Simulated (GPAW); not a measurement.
The system is Cu2Se (Berzelianite).

```
CELL_PARAMETERS angstrom
0.00000 2.92000 2.92000
2.92000 0.00000 2.92000
2.92000 2.92000 0.00000
ATOMIC_POSITIONS crystal
Se 0.00000 0.00000 0.00000
Cu 0.50000 0.50000 0.50000
Cu 0.75000 0.75000 0.75000
```

Base run:

```yaml
Program: GPAW 26.7.0
Functional: RPBE
Potentials_or_basis: the program's PAW data sets (release 1.2.1) made for this functional
Cutoff: 600 eV
Basis: pw
k_mesh: 8 × 8 × 8
Occupations: gaussian, width 0.05 eV
Spin: no spin polarisation
```

Its results: band gap on the k mesh none (metal or under the smearing width); pressure 2.2 GPa.

Problem. The run is repeated on the same cell with these changes: functional from RPBE to PBEsol; potentials or basis from the program's PAW data sets (release 1.2.1) made for this functional to PAW data sets generated in the run's folder for this functional. What comes out?

Solution. Band gap on the k mesh none (metal or under the smearing width); pressure -6.0 GPa.

Caveats: with these Cu and Au data sets, volumes or pressures lay over 1.5 % or 2 GPa off other programs in two to four cells of ten; the run has no spin polarisation.

Wall times with 3 atoms in the input: RPBE single point, 28 s; PBEsol single point, 29 s. They ran on one thread of Arm Neoverse V2. This isn't a like-for-like benchmark. The hosts were shared with other jobs, which can slow a run.
